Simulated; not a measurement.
A table of calculated ³⁵Cl parameters

The numbers come from a DFT calculation (PBE, plane waves and PAW, scalar-relativistic, 420 eV cutoff). Q = -81.12 mb (Pyykkö 2018), I = 3/2. The cells come from the COD and the Materials Project (computed, not necessarily observed phases), with the atoms as given or relaxed (PBE, cell held). Calculated pressures reach 2 GPa in size and forces 0.3 eV/Å in them. Spin–orbit coupling is left out, which moves gradients at and beside heavy atoms (Tl) by some per cent and at some sites by far more. At most two sites a crystal are listed; metals, magnetic cells and gradients under 0.03 × 10²¹ V/m² (0.12 where the gap is under 1 eV) that symmetry doesn't force to zero are left out, and those under about 0.1 are uncertain even in sign.

```csv
crystal,space group,first shell of Cl,C_Q (MHz),η
AlTlCl4,Pnma,1 Al at 2.14 Å; also 1 Tl at 3.34 Å,-22.5,0.15
AlTlCl4,Pnma,1 Al at 2.13 Å; also 1 Tl at 3.29 Å,-26.0,0.03
SnCl4,P2_1/c,1 Sn at 2.32 Å,-50.1,0.02
SnCl4,P2_1/c,1 Sn at 2.32 Å,-50.8,0.01
SnH10Cl4O5,C2/c,1 Sn at 2.43 Å; also 1 H at 2.44 Å,-37.5,0.11
SnH10Cl4O5,C2/c,1 Sn at 2.43 Å; also 1 H at 2.63 Å,-38.7,0.07
SnH8N2Cl6,Fm-3m,1 Sn at 2.44 Å,?,?
NaH4ClO2,P2_1/c,2 Na at 2.87 Å; also 4 H at 2.20–2.62 Å,?,?
Li2ZnCl4,Pnma,"1 Zn at 2.31 Å, 3 Li at 2.53–2.59 Å",-17.2,0.38
Li2ZnCl4,Pnma,"1 Zn at 2.25 Å, 3 Li at 2.54–2.63 Å",-24.1,0.06
Na2CdCl4,Pbam,"2 Cd at 2.67 Å, 2 Na at 2.91–2.95 Å",12.0,0.25
Na2CdCl4,Pbam,"1 Cd at 2.60 Å, 4 Na at 2.81–2.82 Å",-11.1,0.03
LiCl,Fm-3m,6 Li at 2.54 Å,?,?
```

Task: Estimate the withheld values.

Result: SnH8N2Cl6 (1 Sn at 2.44 Å): C_Q = -31.6 MHz, η = 0.00; NaH4ClO2 (2 Na at 2.87 Å; also 4 H at 2.20–2.62 Å): C_Q = -3.42 MHz, η = 0.52; LiCl (6 Li at 2.54 Å): C_Q = 0 MHz, η = –.

By the number of first neighbours, |C_Q| spans 23 to 51 MHz with 1, 12 to 24 MHz with 4.

Run times: 8 timed runs behind this (inputs of 2 to 40 atoms) needed 1.8 s to 7.4 min of wall time each (median 91 s), on one thread of Arm Neoverse N1 or Arm Neoverse V1. Launch command of the longest: `dft run input.yaml --threads 1 --pin off --max-ram 3072MiB --backend cpu --events-out ev --progress --plain --runs-dir out`. The hosts were shared, and the program was a development build.
